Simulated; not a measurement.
# Relaxation of TiCo2

All numbers below come from DFT PBE, scalar-relativistic, plane waves, PAW. Run with 420 eV cutoff, 10×10×10 k-mesh, Gaussian smearing of 0.10 eV, collinear spin.

What was changed: biaxial strain in the a-b plane, c and atoms relaxed: +2.0 %.

Command:

```bash
dft run input.yaml --threads 1 --pin off --max-ram 2560MiB --backend cpu --events-out ev --progress --plain --runs-dir out
```

Input:

```yaml
crystal:
  lattice:
    - [0.0, 3.3952484696, 3.3952484696]
    - [3.3952484696, 0.0, 3.3952484696]
    - [3.3242367369, 3.3242367369, 0.0710117327]
  atoms:
    - { symbol: Ti, position: [0.4993655166, 0.4993655166, 0.5019034503], spin: -0.29 }
    - { symbol: Ti, position: [0.7506344834, 0.7506344834, 0.7480965497], spin: -0.29 }
    - { symbol: Co, position: [0.125, 0.125, 0.125], spin: 0.76 }
    - { symbol: Co, position: [0.625, 0.125, 0.125], spin: 0.76 }
    - { symbol: Co, position: [0.125, 0.125, 0.625], spin: 0.76 }
    - { symbol: Co, position: [0.125, 0.625, 0.125], spin: 0.76 }
basis:
  ecutwfc: 420
kpoints:
  mp_grid: { grid: [10, 10, 10] }
hamiltonian:
  xc: pbe
scf:
  occupations: { method: gaussian, width: 0.1 }
output:
  forces: true
  stress: true
  eigenvalues: true
  populations: true
  write_density: true
  write_potential: true
  elf: true
  volumetric_format: npy
magnetization:
  spin_polarized: true
relax:
  adjacent_minimum: "off"
  f_tol: 0.008
  max_steps: 40
  cell: { stress_tol: 0.015, fix: [a, b, gamma] }
```

F is the free energy. Steps run on the plane waves of an earlier cell, but the last one, and at times one on the way, on a freshly chosen basis, so a repeated geometry can differ a little in energy. The held parts of the cell keep their stress, so P needn't end at zero.

Steps:

| step | F − F(1) (eV) | largest force component (eV/Å) | V (Å³/atom) | P (GPa) |
| --- | --- | --- | --- | --- |
| 1 | 0.0000 | 0.033 | 12.637 | -4.41 |
| 2 | -0.0006 | 0.006 | 12.625 | -4.24 |
| 3 | -0.0008 | 0.001 | 12.608 | -4.00 |
| 4 | -0.0008 | 0.000 | 12.611 | -4.04 |
| 5 | -0.0007 | 0.000 | 12.611 | -4.04 |

Relaxed structure:

```
CELL_PARAMETERS angstrom
0.00000 3.39525 3.39525
3.39525 0.00000 3.39525
3.31968 3.31968 0.07557
ATOMIC_POSITIONS crystal
Ti 0.49874 0.49874 0.50379
Ti 0.75126 0.75126 0.74621
Co 0.12500 0.12500 0.12500
Co 0.62500 0.12500 0.12500
Co 0.12500 0.12500 0.62500
Co 0.12500 0.62500 0.12500
```

The structure is trigonal, space group R-3m (No. 166). The conventional cell has a = 4.802 Å, b = 4.802 Å, c = 11.369 Å, α = 90.00°, β = 90.00°, γ = 120.00°. Ti (site symmetry 3m) is surrounded by 12 Co at 2.73 to 2.81 Å and 4 Ti at 2.87 to 2.92 Å. Around Co (site symmetry 2/m) lie 6 Co at 2.35 to 2.40 Å. Around Co (site symmetry -3m) lie 6 Co at 2.35 Å.

The run converged. The run took 4.1 min on 1 thread of Intel(R) Xeon(R) 6975P-C (Granite Rapids), on a shared host, peak memory 1 GiB.